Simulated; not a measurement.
# TePb (Fm-3m): a series of runs, part 2 of 2

**3. Single point, RPBE+D3(BJ), 31.71 Å³/atom (volume scaled by 0.94)**

input.yaml

```yaml
crystal:
  lattice:
    - [0.0, 3.1650427173, 3.1650427173]
    - [3.1650427173, 0.0, 3.1650427173]
    - [3.1650427173, 3.1650427173, 0.0]
  atoms:
    - { symbol: Pb, position: [0.0, 0.0, 0.0] }
    - { symbol: Te, position: [0.5, 0.5, 0.5] }
hamiltonian:
  xc: rpbe
  pseudopotentials: { kind: paw }
  dispersion: d3bj
kpoints:
  mp_grid: { grid: [7, 7, 7] }
scf:
  occupations: { method: fermi_dirac, width: 0.05 }
output:
  forces: true
  stress: true
  eigenvalues: true
```

Potentials or basis: built-in PAW.

Launch:

```
dft run input.yaml --threads 2 --pin off --max-ram 5120MiB --backend cpu --events-out ev --progress --plain --runs-dir out
```

Output:

```text
Warning: RAYON_NUM_THREADS=2 ignored (pool sized by the plan → 2); use --threads N
Engine: dft, aarch64-unknown-linux-gnu
Pseudopotentials: kind: paw
Pseudopotential: Pb, paw, valence charge 14, recommended cutoff 420 eV (normal), Pb.paw
Pseudopotential: Te, paw, valence charge 16, recommended cutoff 420 eV (normal), Te.paw
Functional definition: RPBE
  parameter kappa = 0.804
  parameter beta = 0.06672455060314922
  exchange = rpbe_x(kappa = kappa, mu = beta*pi^2/3)
  correlation = pbe_c(beta = beta)
Crystal: 2 atoms, lattice volume = 63.412 Å³
Basis set: ecut = 420 eV, 1243 PW (Γ), exchange–correlation on 60×60×60 points (8 copies of the dense FFT grid, shifted against one another)
Bands: 19, of which v1, the nominal top of the filled ones, is band 15 counted from 1 (14 counted from 0)
Symmetry: 48 space group operations
Space group: Fm-3m (ITA 225), of the structure as read, at distance tolerance 4.0e-5 Å
k-points: 20 of 343
Non-local potential: Pb, projectors of the file, l = 0: 2, l = 1: 2, l = 2: 2, l = 3: 2
Non-local potential: Te, projectors of the file, l = 0: 2, l = 1: 2, l = 2: 2, l = 3: 2
PAW form: soft (Blöchl's): semilocal exchange-correlation on the pseudo side does not see the compensation charge
PAW frozen core: Pb, regenerated for the run's functional, and the local potential with it (the file was generated under x = pbe(κ = 0.804, μ = 0.2195149727645171), c = pbe(β = 0.06672455060314922))
PAW frozen core: Te, regenerated for the run's functional, and the local potential with it (the file was generated under x = pbe(κ = 0.804, μ = 0.2195149727645171), c = pbe(β = 0.06672455060314922))
PAW one-centre angular grid: Pb, 590 points (default); XC on 64 Gauss nodes
PAW one-centre angular grid: Te, 590 points (default); XC on 64 Gauss nodes
Initial density: superposition of atomic densities (neutral atoms: chi_scale 0, normalization atom), corrected by the library's trained network
Initial wavefunctions: pseudopotential atomic-orbital guess
Functional: x = rpbe, c = pbe(β = 0.06672455060314922)
SCF iter   1: F=—  HF=-18915.350930 eV  |F-HF|=—  |Δ(HF+E_count)|=         —  Δρ=1.93e-3  dr2=1.80e-3  ethr=1.77e-3  ⟨swp⟩=6.2  Hψ=1979  notcnv=0
preconditioner: auto → none  [insulator: Δε(μ)=0.955 eV  Ē_g=15.004 eV  σ=0.050 eV  W_gap=1.00  n_scr=14 (ndim 8)  ℏωp=20.9 eV  f_vac=0.009  D(μ)=0.00/eV (n_scr^D=0)  ε∞_Penn≈2.9]
SCF iter   2: F=—  HF=-18915.348564 eV  |F-HF|=—  |Δ(HF+E_count)|=   2.37e-3  Δρ=5.93e-4  dr2=1.21e-4  ethr=6.00e-6  ⟨swp⟩=2.2  Hψ=848  notcnv=0
SCF iter   3: F=—  HF=-18915.348645 eV  |F-HF|=—  |Δ(HF+E_count)|=   8.10e-5  Δρ=3.08e-4  dr2=2.90e-5  ethr=4.05e-7  ⟨swp⟩=3.0  Hψ=686  notcnv=0
SCF iter   4: F=—  HF=-18915.348683 eV  |F-HF|=—  |Δ(HF+E_count)|=   3.79e-5  Δρ=2.26e-5  dr2=7.34e-7  ethr=9.66e-8  ⟨swp⟩=2.0  Hψ=481  notcnv=0
SCF iter   5: F=—  HF=-18915.348683 eV  |F-HF|=—  |Δ(HF+E_count)|=   1.05e-7  Δρ=1.31e-5  dr2=1.31e-7  ethr=2.45e-9  ⟨swp⟩=2.0  Hψ=585  notcnv=0
SCF iter   6: F=-18915.348683 eV  HF=-18915.348683 eV  |F-HF|=3.68e-9  |Δ(HF+E_count)|=   2.19e-8  Δρ=3.74e-6  dr2=1.28e-8  ethr=3.33e-10  ⟨swp⟩=5.8  Hψ=1652  notcnv=0
SCF 1 converged in 6 iterations: F = -18915.348683 eV  dr2 = 1.28e-8
SCF converged after 6 iterations
Free energy (F): -18915.348683 eV
Harris-Foulkes:  -18915.348683 eV  (|F-HF|=3.68e-9)
Internal energy: -18915.348679 eV  (E = F + TS)
E sigma→0 (E₀):  -18915.348681 eV
Entropy (-TS):   -0.000004 eV (-0.002 meV/atom)
Fermi energy:    10.228894 eV
--- Per-component energies (eV) ---
  E_band       = -289.518325
  E_kinetic    = 469.924467
  E_local      = -2291.251373  (includes V_loc(G=0)·N_el)
  E_nonlocal   = 38.771072
  E_hartree    = 1221.269181
  E_xc         = -346.872688
  E_vxc        = -237.788198  (∫ρ·V_xc dr)
  E_paw        = -15090.660168  (= ΣΔE_a)
  E_vpaw       = -711.711268  (= ΣTr[D̂ρ^β])
  E_aug_tail   = -0.000129  (compensation charges beyond the density's cutoff)
  E_ewald      = -2912.372010
  E_disp       = -4.196122  (pairwise vdW)
  E_core_change = 0.039091  (= ΣΔE_core)
  E_smearing   = -0.000004  (= −TS)
  E_closure    = 0.000000  (closes the sum)
  Σ components = -18915.348683   (vs F -18915.348683, Δ=0.00e0)
--- Forces (eV/Å), atoms counted from 1 ---
  atom   1  Pb    -0.00000000    -0.00000000    -0.00000000
  atom   2  Te     0.00000000    -0.00000000     0.00000000
  max |Σ_I F_I| component: 3.09e-29 eV/Å
--- Stress (GPa, compression-positive) ---
       -8.732599      -0.000000       0.000000
       -0.000000      -8.732599       0.000000
       -0.000000       0.000000      -8.732599
  P = ⅓ Tr σ = -8.7326 GPa (-87.326 kbar)
--- Band table (eV; the first three rows and the last of 20) ---
  k-point 0: bands = ["-26.5917", "-26.5917", "-26.5853", "-26.5853", "-26.5853", "-7.0634", "-7.0634", "-7.0532", "-7.0532", "-7.0532", "-2.7027", "4.4560", "8.2330", "8.2330", "8.2330", "14.0178", "14.0178", "14.0178", "15.5228"]
  k-point 1: bands = ["-26.5916", "-26.5916", "-26.5852", "-26.5852", "-26.5852", "-7.0670", "-7.0670", "-7.0528", "-7.0496", "-7.0496", "-2.5127", "3.7602", "8.2896", "8.2896", "8.6488", "13.0174", "13.1985", "13.1985", "15.3760"]
  k-point 2: bands = ["-26.5915", "-26.5915", "-26.5851", "-26.5849", "-26.5849", "-7.0764", "-7.0764", "-7.0519", "-7.0403", "-7.0403", "-1.9719", "2.3875", "8.4640", "8.4640", "9.2712", "11.6605", "11.9491", "11.9491", "16.0016"]
  k-point 19: bands = ["-26.5918", "-26.5912", "-26.5850", "-26.5847", "-26.5841", "-7.1227", "-7.0679", "-7.0481", "-7.0391", "-7.0224", "-0.6537", "1.5806", "5.4882", "6.1760", "9.0215", "11.7753", "14.5984", "15.4685", "16.0684"]
```

It took 1 s on 2 threads of Arm Neoverse V1, shared host; peak memory 0.33 GiB.

What came out:

- Free energy: -18915.3487 eV
- Pressure: -8.7 GPa

Caveat: this odd mesh misses L, where the gap lies, so gap, dielectric constants and Born charges aren't listed; the PAW data sets come from PBE, with cores solved anew for the run's functional, which leaves a small shift of forces and pressure.

**4. Single point, RPBE+D3(BJ), 32.38 Å³/atom (volume scaled by 0.96)**

Changes to input.yaml since step 3:

```diff
@@ -2,5 +2,5 @@
   lattice:
-    - [0.0, 3.1650427173, 3.1650427173]
-    - [3.1650427173, 0.0, 3.1650427173]
-    - [3.1650427173, 3.1650427173, 0.0]
+    - [0.0, 3.1873324849, 3.1873324849]
+    - [3.1873324849, 0.0, 3.1873324849]
+    - [3.1873324849, 3.1873324849, 0.0]
   atoms:
```

Launch:

```
dft run input.yaml --threads 2 --pin off --max-ram 5120MiB --backend cpu --events-out ev --progress --plain --runs-dir out
```

It took 1.1 s on 2 threads of Arm Neoverse V1, shared host; peak memory 0.33 GiB.

The run converged. Its results:

| Item | Value |
| --- | --- |
| Free energy | -18915.2723 eV |
| Pressure | -9.4 GPa |

Caveat: this odd mesh misses L, where the gap lies, so gap, dielectric constants and Born charges aren't listed; the PAW data sets come from PBE, with cores solved anew for the run's functional, which leaves a small shift of forces and pressure.

**5. Single point, RPBE+D3(BJ), 33.05 Å³/atom (volume scaled by 0.98)**

Changes to input.yaml since step 4:

```diff
@@ -2,5 +2,5 @@
   lattice:
-    - [0.0, 3.1873324849, 3.1873324849]
-    - [3.1873324849, 0.0, 3.1873324849]
-    - [3.1873324849, 3.1873324849, 0.0]
+    - [0.0, 3.2093147829, 3.2093147829]
+    - [3.2093147829, 0.0, 3.2093147829]
+    - [3.2093147829, 3.2093147829, 0.0]
   atoms:
```

Launch:

```
dft run input.yaml --threads 2 --pin off --max-ram 5120MiB --backend cpu --events-out ev --progress --plain --runs-dir out
```

Wall time 1.1 s (2 threads of Arm Neoverse V1, shared host); peak memory 0.33 GiB.

Results (log left out):

| Quantity | Value |
| --- | --- |
| Free energy | -18915.1906 eV |
| Pressure | -10.0 GPa |

Caveat: this odd mesh misses L, where the gap lies, so gap, dielectric constants and Born charges aren't listed; the PAW data sets come from PBE, with cores solved anew for the run's functional, which leaves a small shift of forces and pressure.

**6. Single point, RPBE+D3(BJ), 33.73 Å³/atom**

Changes to input.yaml since step 5:

```diff
@@ -2,5 +2,5 @@
   lattice:
-    - [0.0, 3.2093147829, 3.2093147829]
-    - [3.2093147829, 0.0, 3.2093147829]
-    - [3.2093147829, 3.2093147829, 0.0]
+    - [0.0, 3.231, 3.231]
+    - [3.231, 0.0, 3.231]
+    - [3.231, 3.231, 0.0]
   atoms:
@@ -20 +20,5 @@
   eigenvalues: true
+  write_density: true
+  write_potential: true
+  elf: true
+  volumetric_format: npy
```

Potentials or basis: built-in PAW.

Launch:

```
dft run input.yaml --threads 2 --pin off --max-ram 5120MiB --backend cpu --events-out ev --progress --plain --runs-dir out
```

It took 1.4 s on 2 threads of Arm Neoverse V1, shared host; peak memory 0.34 GiB.

Results (log left out):

```yaml
Free_energy: -18915.1047 eV
Pressure: -10.4 GPa
```

Caveat: this odd mesh misses L, where the gap lies, so gap, dielectric constants and Born charges aren't listed; the PAW data sets come from PBE, with cores solved anew for the run's functional, which leaves a small shift of forces and pressure.

**7. Single point, RPBE+D3(BJ), 34.40 Å³/atom (volume scaled by 1.02)**

Changes to input.yaml since step 6:

```diff
@@ -2,5 +2,5 @@
   lattice:
-    - [0.0, 3.231, 3.231]
-    - [3.231, 0.0, 3.231]
-    - [3.231, 3.231, 0.0]
+    - [0.0, 3.2523979746, 3.2523979746]
+    - [3.2523979746, 0.0, 3.2523979746]
+    - [3.2523979746, 3.2523979746, 0.0]
   atoms:
@@ -20,5 +20 @@
   eigenvalues: true
-  write_density: true
-  write_potential: true
-  elf: true
-  volumetric_format: npy
```

Launch:

```
dft run input.yaml --threads 2 --pin off --max-ram 5120MiB --backend cpu --events-out ev --progress --plain --runs-dir out
```

It took 1.1 s on 2 threads of Arm Neoverse V1, shared host; peak memory 0.34 GiB.

It converged, with:

- Free energy: -18915.0154 eV
- Pressure: -10.7 GPa

Caveat: this odd mesh misses L, where the gap lies, so gap, dielectric constants and Born charges aren't listed; the PAW data sets come from PBE, with cores solved anew for the run's functional, which leaves a small shift of forces and pressure.

**8. Single point, RPBE+D3(BJ), 35.08 Å³/atom (volume scaled by 1.04)**

Changes to input.yaml since step 7:

```diff
@@ -2,5 +2,5 @@
   lattice:
-    - [0.0, 3.2523979746, 3.2523979746]
-    - [3.2523979746, 0.0, 3.2523979746]
-    - [3.2523979746, 3.2523979746, 0.0]
+    - [0.0, 3.2735180337, 3.2735180337]
+    - [3.2735180337, 0.0, 3.2735180337]
+    - [3.2735180337, 3.2735180337, 0.0]
   atoms:
```

Launch:

```
dft run input.yaml --threads 2 --pin off --max-ram 5120MiB --backend cpu --events-out ev --progress --plain --runs-dir out
```

Wall time 1.1 s (2 threads of Arm Neoverse V1, shared host); peak memory 0.34 GiB.

It converged, with:

- Free energy: -18914.9248 eV
- Pressure: -10.7 GPa

Caveat: this odd mesh misses L, where the gap lies, so gap, dielectric constants and Born charges aren't listed; the PAW data sets come from PBE, with cores solved anew for the run's functional, which leaves a small shift of forces and pressure.

**9. Single point, RPBE+D3(BJ), 35.75 Å³/atom (volume scaled by 1.06)**

Changes to input.yaml since step 8:

```diff
@@ -2,5 +2,5 @@
   lattice:
-    - [0.0, 3.2735180337, 3.2735180337]
-    - [3.2735180337, 0.0, 3.2735180337]
-    - [3.2735180337, 3.2735180337, 0.0]
+    - [0.0, 3.2943690292, 3.2943690292]
+    - [3.2943690292, 0.0, 3.2943690292]
+    - [3.2943690292, 3.2943690292, 0.0]
   atoms:
```

Potentials or basis: built-in PAW.

Launch:

```
dft run input.yaml --threads 2 --pin off --max-ram 5120MiB --backend cpu --events-out ev --progress --plain --runs-dir out
```

Wall time 1.2 s (2 threads of Arm Neoverse V1, shared host); peak memory 0.34 GiB.

The run converged. Its results:

- Free energy: -18914.8374 eV
- Pressure: -9.8 GPa

Caveat: this odd mesh misses L, where the gap lies, so gap, dielectric constants and Born charges aren't listed; the PAW data sets come from PBE, with cores solved anew for the run's functional, which leaves a small shift of forces and pressure.

**10. Equation of state, RPBE+D3(BJ)**

Potentials or basis: built-in PAW.

This step only gathers the single runs of the series.

What came out:

```
Equilibrium volume : 28.98 Å³/atom (rough: see the caveat)
Bulk modulus       : 142 GPa (rough)
```

Energy against volume, from the lowest point:
```csv
volume (Å³/atom),energy (meV/atom)
31.706,0.00
32.380,38.21
33.055,79.02
33.730,121.99
34.404,166.62
35.079,211.96
35.753,255.67
```

Caveat: the potentials were made for another functional, which shifts forces and pressure; the fit is doubtful: noisy points or a state that changes with volume; this odd mesh misses L, where the gap lies, so gap, dielectric constants and Born charges aren't listed; the minimum lies near or beyond the end of the volumes run.

**11. How close it comes**

Step 2. A measured gap of TePb is 0.19 eV (direct; 4.2 K; a printed reference work, monograph); the calculated 0.13 eV misses it by -0.06 eV. The value is that of PBEsol, without temperature or zero-point motion. Semilocal functionals fall short of measured gaps as a rule.
